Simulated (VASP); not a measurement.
# LiBr, refit of a machine-learned force field: which settings are enough?

LiBr, Fm-3m (no. 225), 64 atoms in the cell. PBEsol, machine-learned force field (refit); PAW potentials Br, Li (PBE set). VASP 6.6.1.

Wanted: force error on test frames within 10 %.

Atoms in the training cell: 64; Target temperature (K): 300.

The series start from ML_SIGW0: 1e-7; ML_WTOTEN: 1; ML_W1: 0.1; ML_EPS_LOW: 1e-11; ML_LMAX2: 3; ML_RDES_SPARSDES: off. Each series keeps the choices made before it, and each single choice may use up half of a tolerance.

## ML_SIGW0

| ML_SIGW0 | Force error on test frames (meV/Å) | Time for an MD step (ms) |
|---|---|---|
| 1e-7 | 3.923 | 10.0 |
| 0.1 | 5.147 | 8.9 |
| 0.001 | 4.177 | 8.6 |
| 1e-5 | 3.911 | 8.3 |
| 1e-9 | 3.924 | 8.4 |

Chosen: 1e-5, the value with the lowest error.

## ML_WTOTEN

| ML_WTOTEN | Force error on test frames (meV/Å) | Time for an MD step (ms) |
|---|---|---|
| 1 | 3.911 | 8.3 |
| 0.1 | 3.911 | 8.3 |
| 10 | 3.916 | 8.4 |
| 100 | 4.06 | 8.2 |

Chosen: 1.

## ML_W1

| ML_W1 | Force error on test frames (meV/Å) | Time for an MD step (ms) |
|---|---|---|
| 0.1 | 3.911 | 8.3 |
| 0 | 5.861 | 6.1 |
| 0.3 | 3.909 | 7.6 |
| 0.6 | 4.063 | 8.5 |
| 1 | 12.67 | 1.8 |

Chosen: 0.3.

## ML_EPS_LOW

| ML_EPS_LOW | Force error on test frames (meV/Å) | Time for an MD step (ms) |
|---|---|---|
| 1e-5 | 17.75 | 5.6 |
| 1e-7 | 5.88 | 5.9 |
| 1e-9 | 4.021 | 8.2 |
| 1e-11 | 3.909 | 7.6 |
| 1e-13 (reference) | 3.909 | 8.8 |

Chosen: 1e-9, the loosest value from which every tighter one stays within half of the tolerance.

## ML_LMAX2

| ML_LMAX2 | Force error on test frames (meV/Å) | Time for an MD step (ms) |
|---|---|---|
| 1 | 5.175 | 4.5 |
| 2 | 4.349 | 6.1 |
| 3 | 4.021 | 8.2 |
| 4 | 3.987 | 9.1 |
| 6 (reference) | 3.999 | 13 |

Chosen: 3.

## ML_RDES_SPARSDES

| ML_RDES_SPARSDES | Force error on test frames (meV/Å) | Time for an MD step (ms) |
|---|---|---|
| off | 4.021 | 8.2 |
| 0.7 | 4.04 | 6.4 |
| 0.5 | 4.499 | 5.8 |
| 0.3 | 5.468 | 5.9 |
| 0.1 | 8.631 | 4.4 |

Chosen: 0.7, the fastest of those that stay within half of the tolerance.

## All choices together

| Input | Force error on test frames (meV/Å) | Time for an MD step (ms) |
|---|---|---|
| Bayesian refit, no fast mode (naive) | 4.088 | 559 |
| chosen settings | 4.04 | 6.4 |
| reference settings throughout | 3.916 | 13 |

The tolerance is met.

## The input

INCAR.step1:
```
SYSTEM = LiBr
ML_LMLFF = .TRUE.
ML_MODE = refit
LWAVE = .FALSE.
LCHARG = .FALSE.
ML_SIGW0 = 1E-5
ML_WTOTEN = 1.0
ML_W1 = 0.3
ML_EPS_LOW = 1E-9
ML_LMAX2 = 3
ML_LSPARSDES = .TRUE.
ML_RDES_SPARSDES = 0.7
```

INCAR.step2:
```
SYSTEM = LiBr
ML_LMLFF = .TRUE.
ML_MODE = run
LWAVE = .FALSE.
LCHARG = .FALSE.
IBRION = 11
ISIF = 2
NSW = 14
ISYM = 0
ML_IERR = 1
ML_OUTPUT_MODE = 1
```

INCAR.step3:
```
SYSTEM = LiBr
ML_LMLFF = .TRUE.
ML_MODE = run
LWAVE = .FALSE.
LCHARG = .FALSE.
IBRION = 0
NSW = 300
POTIM = 1.5
TEBEG = 300
TEEND = 300
ISYM = 0
MDALGO = 3
LANGEVIN_GAMMA = 10 10
ISIF = 2
RANDOM_SEED = 380788 0 0
ML_OUTBLOCK = 10
NBLOCK = 300
ML_IERR = 50
```

KPOINTS:
```
k-points
0
Gamma
  1 1 1
```

POSCAR.step1:
```
LiBr
1.0
   11.0026000000      0.0000000000      0.0000000000
    0.0000000000     11.0026000000      0.0000000000
    0.0000000000      0.0000000000     11.0026000000
Br Li
32 32
Direct
    0.7500000000      0.2500000000      0.2500000000
    0.0000000000      0.5000000000      0.2500000000
    0.0000000000      0.2500000000      0.5000000000
    0.2500000000      0.2500000000      0.2500000000
    0.5000000000      0.5000000000      0.2500000000
    0.7500000000      0.7500000000      0.2500000000
    0.0000000000      0.0000000000      0.2500000000
    0.5000000000      0.2500000000      0.5000000000
    0.7500000000      0.5000000000      0.5000000000
    0.0000000000      0.7500000000      0.5000000000
    0.7500000000      0.2500000000      0.7500000000
    0.0000000000      0.5000000000      0.7500000000
    0.0000000000      0.2500000000      0.0000000000
    0.2500000000      0.7500000000      0.2500000000
    0.5000000000      0.0000000000      0.2500000000
    0.2500000000      0.5000000000      0.5000000000
    0.5000000000      0.7500000000      0.5000000000
    0.7500000000      0.0000000000      0.5000000000
    0.2500000000      0.2500000000      0.7500000000
    0.5000000000      0.5000000000      0.7500000000
    0.7500000000      0.7500000000      0.7500000000
    0.0000000000      0.0000000000      0.7500000000
    0.5000000000      0.2500000000      0.0000000000
    0.7500000000      0.5000000000      0.0000000000
    0.0000000000      0.7500000000      0.0000000000
    0.2500000000      0.0000000000      0.5000000000
    0.2500000000      0.7500000000      0.7500000000
    0.5000000000      0.0000000000      0.7500000000
    0.2500000000      0.5000000000      0.0000000000
    0.5000000000      0.7500000000      0.0000000000
    0.7500000000      0.0000000000      0.0000000000
    0.2500000000      0.0000000000      0.0000000000
    0.5000000000      0.0000000000      0.0000000000
    0.7500000000      0.2500000000      0.0000000000
    0.7500000000      0.0000000000      0.2500000000
    0.0000000000      0.0000000000      0.0000000000
    0.2500000000      0.2500000000      0.0000000000
    0.5000000000      0.5000000000      0.0000000000
    0.7500000000      0.7500000000      0.0000000000
    0.2500000000      0.0000000000      0.2500000000
    0.5000000000      0.2500000000      0.2500000000
    0.7500000000      0.5000000000      0.2500000000
    0.5000000000      0.0000000000      0.5000000000
    0.7500000000      0.2500000000      0.5000000000
    0.7500000000      0.0000000000      0.7500000000
    0.0000000000      0.5000000000      0.0000000000
    0.2500000000      0.7500000000      0.0000000000
    0.0000000000      0.2500000000      0.2500000000
    0.2500000000      0.5000000000      0.2500000000
    0.5000000000      0.7500000000      0.2500000000
    0.0000000000      0.0000000000      0.5000000000
    0.2500000000      0.2500000000      0.5000000000
    0.5000000000      0.5000000000      0.5000000000
    0.7500000000      0.7500000000      0.5000000000
    0.2500000000      0.0000000000      0.7500000000
    0.5000000000      0.2500000000      0.7500000000
    0.7500000000      0.5000000000      0.7500000000
    0.0000000000      0.7500000000      0.2500000000
    0.0000000000      0.5000000000      0.5000000000
    0.2500000000      0.7500000000      0.5000000000
    0.0000000000      0.2500000000      0.7500000000
    0.2500000000      0.5000000000      0.7500000000
    0.5000000000      0.7500000000      0.7500000000
    0.0000000000      0.7500000000      0.7500000000
```

POSCAR.step2:
```
LiBr
1.0
   11.032354000000      0.000000000000      0.000000000000
    0.000000000000     11.032354000000      0.000000000000
    0.000000000000      0.000000000000     11.032354000000
Br Li
32 32
Direct
    0.761781970000      0.231110430000      0.237413960000
   -0.001966820000      0.499139700000      0.231241290000
   -0.008924650000      0.222822440000      0.494217440000
    0.238863370000      0.281476430000      0.242734140000
    0.500113560000      0.496814630000      0.220929010000
    0.755352490000      0.726268450000      0.247573720000
   -0.006801210000     -0.015065230000      0.257221270000
    0.514064770000      0.223671370000      0.469153000000
    0.737766420000      0.458746440000      0.482594670000
   -0.016793530000      0.730943950000      0.495785360000
    0.749447700000      0.216160850000      0.748694750000
    0.012083240000      0.490254530000      0.753946270000
    0.011290470000      0.271268660000     -0.005888880000
    0.271335050000      0.771394310000      0.253416790000
    0.516391370000     -0.005949000000      0.219674190000
    0.261983900000      0.508346600000      0.492742670000
    0.520733080000      0.734239830000      0.502520300000
    0.765446400000     -0.020605490000      0.495531870000
    0.262096490000      0.237791340000      0.752438570000
    0.499292500000      0.483663570000      0.740911450000
    0.766810970000      0.731259410000      0.737870360000
    0.015600630000     -0.003852280000      0.731990170000
    0.501106560000      0.245447920000      0.003283770000
    0.753918600000      0.476650470000      0.000682370000
    0.005694200000      0.747512390000     -0.018806810000
    0.248179560000     -0.009556080000      0.478522860000
    0.251342130000      0.747704670000      0.742736040000
    0.517098500000     -0.002241050000      0.747878670000
    0.260626520000      0.512743770000      0.010466260000
    0.504997860000      0.737183950000     -0.018712080000
    0.780429600000     -0.001244000000      0.012237310000
    0.253039450000     -0.010499400000      0.003309470000
    0.511533710000      0.004440380000     -0.027768760000
    0.758742800000      0.229144310000     -0.007024230000
    0.762980080000     -0.006681220000      0.246950860000
    0.022862970000     -0.015927570000      0.009243670000
    0.249931810000      0.269135600000     -0.018959200000
    0.537767950000      0.479197040000     -0.008396370000
    0.764826990000      0.754792730000      0.018366850000
    0.266113580000      0.013523070000      0.244960380000
    0.469422550000      0.244015460000      0.232804370000
    0.776518790000      0.474711170000      0.238441980000
    0.475086030000     -0.043458180000      0.480782530000
    0.760672710000      0.208853630000      0.475617220000
    0.792787150000     -0.003915100000      0.728864760000
    0.031862670000      0.502476670000     -0.004397420000
    0.281928290000      0.746901360000      0.031739690000
    0.005024390000      0.229968260000      0.252939840000
    0.238114840000      0.527948370000      0.252193980000
    0.516504960000      0.721704000000      0.224420230000
   -0.012064970000     -0.028302570000      0.491460340000
    0.244743710000      0.250625250000      0.472146010000
    0.505171300000      0.485520170000      0.467404790000
    0.746995230000      0.723258420000      0.494842650000
    0.265801080000     -0.001117720000      0.732576810000
    0.519178360000      0.232149560000      0.740840160000
    0.744574590000      0.484234670000      0.736855130000
    0.002561000000      0.758184510000      0.279033650000
    0.024236050000      0.487571860000      0.514811280000
    0.229280470000      0.739139820000      0.488703590000
    0.011754940000      0.234239880000      0.771630870000
    0.247569400000      0.517645880000      0.753509100000
    0.486673720000      0.724704990000      0.747150560000
   -0.004335730000      0.738559530000      0.771075340000
```

POSCAR.step3:
```
LiBr
1.0
   22.064707035370      0.000000000000      0.000000000000
    0.000000000000     22.064707035370      0.000000000000
    0.000000000000      0.000000000000     22.064707035370
Br Li
256 256
Direct
    0.375000000000      0.125000000000      0.125000000000
    0.375000000000      0.125000000000      0.625000000000
    0.375000000000      0.625000000000      0.125000000000
    0.375000000000      0.625000000000      0.625000000000
    0.875000000000      0.125000000000      0.125000000000
    0.875000000000      0.125000000000      0.625000000000
    0.875000000000      0.625000000000      0.125000000000
    0.875000000000      0.625000000000      0.625000000000
    0.000000000000      0.250000000000      0.125000000000
    0.000000000000      0.250000000000      0.625000000000
    0.000000000000      0.750000000000      0.125000000000
    0.000000000000      0.750000000000      0.625000000000
    0.500000000000      0.250000000000      0.125000000000
    0.500000000000      0.250000000000      0.625000000000
    0.500000000000      0.750000000000      0.125000000000
    0.500000000000      0.750000000000      0.625000000000
    0.000000000000      0.125000000000      0.250000000000
    0.000000000000      0.125000000000      0.750000000000
    0.000000000000      0.625000000000      0.250000000000
    0.000000000000      0.625000000000      0.750000000000
    0.500000000000      0.125000000000      0.250000000000
    0.500000000000      0.125000000000      0.750000000000
    0.500000000000      0.625000000000      0.250000000000
    0.500000000000      0.625000000000      0.750000000000
    0.125000000000      0.125000000000      0.125000000000
    0.125000000000      0.125000000000      0.625000000000
    0.125000000000      0.625000000000      0.125000000000
    0.125000000000      0.625000000000      0.625000000000
    0.625000000000      0.125000000000      0.125000000000
    0.625000000000      0.125000000000      0.625000000000
    0.625000000000      0.625000000000      0.125000000000
    0.625000000000      0.625000000000      0.625000000000
    0.250000000000      0.250000000000      0.125000000000
    0.250000000000      0.250000000000      0.625000000000
    0.250000000000      0.750000000000      0.125000000000
    0.250000000000      0.750000000000      0.625000000000
    0.750000000000      0.250000000000      0.125000000000
    0.750000000000      0.250000000000      0.625000000000
    0.750000000000      0.750000000000      0.125000000000
    0.750000000000      0.750000000000      0.625000000000
    0.375000000000      0.375000000000      0.125000000000
    0.375000000000      0.375000000000      0.625000000000
    0.375000000000      0.875000000000      0.125000000000
    0.375000000000      0.875000000000      0.625000000000
    0.875000000000      0.375000000000      0.125000000000
    0.875000000000      0.375000000000      0.625000000000
    0.875000000000      0.875000000000      0.125000000000
    0.875000000000      0.875000000000      0.625000000000
    0.000000000000      0.000000000000      0.125000000000
    0.000000000000      0.000000000000      0.625000000000
    0.000000000000      0.500000000000      0.125000000000
    0.000000000000      0.500000000000      0.625000000000
    0.500000000000      0.000000000000      0.125000000000
    0.500000000000      0.000000000000      0.625000000000
    0.500000000000      0.500000000000      0.125000000000
    0.500000000000      0.500000000000      0.625000000000
    0.250000000000      0.125000000000      0.250000000000
    0.250000000000      0.125000000000      0.750000000000
    0.250000000000      0.625000000000      0.250000000000
    0.250000000000      0.625000000000      0.750000000000
    0.750000000000      0.125000000000      0.250000000000
[... 404 lines left out ...]
    0.000000000000      0.250000000000      0.750000000000
    0.000000000000      0.750000000000      0.250000000000
    0.000000000000      0.750000000000      0.750000000000
    0.500000000000      0.250000000000      0.250000000000
    0.500000000000      0.250000000000      0.750000000000
    0.500000000000      0.750000000000      0.250000000000
    0.500000000000      0.750000000000      0.750000000000
    0.125000000000      0.375000000000      0.250000000000
    0.125000000000      0.375000000000      0.750000000000
    0.125000000000      0.875000000000      0.250000000000
    0.125000000000      0.875000000000      0.750000000000
    0.625000000000      0.375000000000      0.250000000000
    0.625000000000      0.375000000000      0.750000000000
    0.625000000000      0.875000000000      0.250000000000
    0.625000000000      0.875000000000      0.750000000000
    0.000000000000      0.125000000000      0.375000000000
    0.000000000000      0.125000000000      0.875000000000
    0.000000000000      0.625000000000      0.375000000000
    0.000000000000      0.625000000000      0.875000000000
    0.500000000000      0.125000000000      0.375000000000
    0.500000000000      0.125000000000      0.875000000000
    0.500000000000      0.625000000000      0.375000000000
    0.500000000000      0.625000000000      0.875000000000
    0.125000000000      0.250000000000      0.375000000000
    0.125000000000      0.250000000000      0.875000000000
    0.125000000000      0.750000000000      0.375000000000
    0.125000000000      0.750000000000      0.875000000000
    0.625000000000      0.250000000000      0.375000000000
    0.625000000000      0.250000000000      0.875000000000
    0.625000000000      0.750000000000      0.375000000000
    0.625000000000      0.750000000000      0.875000000000
    0.250000000000      0.375000000000      0.375000000000
    0.250000000000      0.375000000000      0.875000000000
    0.250000000000      0.875000000000      0.375000000000
    0.250000000000      0.875000000000      0.875000000000
    0.750000000000      0.375000000000      0.375000000000
    0.750000000000      0.375000000000      0.875000000000
    0.750000000000      0.875000000000      0.375000000000
    0.750000000000      0.875000000000      0.875000000000
    0.000000000000      0.375000000000      0.375000000000
    0.000000000000      0.375000000000      0.875000000000
    0.000000000000      0.875000000000      0.375000000000
    0.000000000000      0.875000000000      0.875000000000
    0.500000000000      0.375000000000      0.375000000000
    0.500000000000      0.375000000000      0.875000000000
    0.500000000000      0.875000000000      0.375000000000
    0.500000000000      0.875000000000      0.875000000000
```

1 further input file isn't shown.

Commands (each step's output is kept before the next begins):
```
cat potpaw_PBE.64/Br/POTCAR potpaw_PBE.64/Li/POTCAR > POTCAR
cp ../ML_AB.train ML_AB
cp INCAR.step1 INCAR
cp POSCAR.step1 POSCAR
mpirun -np 8 vasp_gam > vasp.out
cp ML_FFN ML_FF
# POSCAR.test: 13 further structures after the one in POSCAR, taken evenly from XDATCAR of a force-field run
cp INCAR.step2 INCAR
cp POSCAR.step2 POSCAR
mpirun -np 8 vasp_gam < POSCAR.test > vasp.out
cp INCAR.step3 INCAR
cp POSCAR.step3 POSCAR
mpirun -np 8 vasp_gam > vasp.out
```

Limits: The settings are judged on half of the 14 test frames, all at one temperature; the other half is kept to check the outcome.

The chosen input took VASP 6.6.1 24 s on 8 cores (AMD EPYC 9R45 (Zen 5)), a shared host.

## An input that fails: room for too few local references

It runs to its end, but against the unchanged starting input it is off by 526 % in the force error on test frames.

Changes against the starting input:
```
(step 1)
+ ML_MB = 20
```
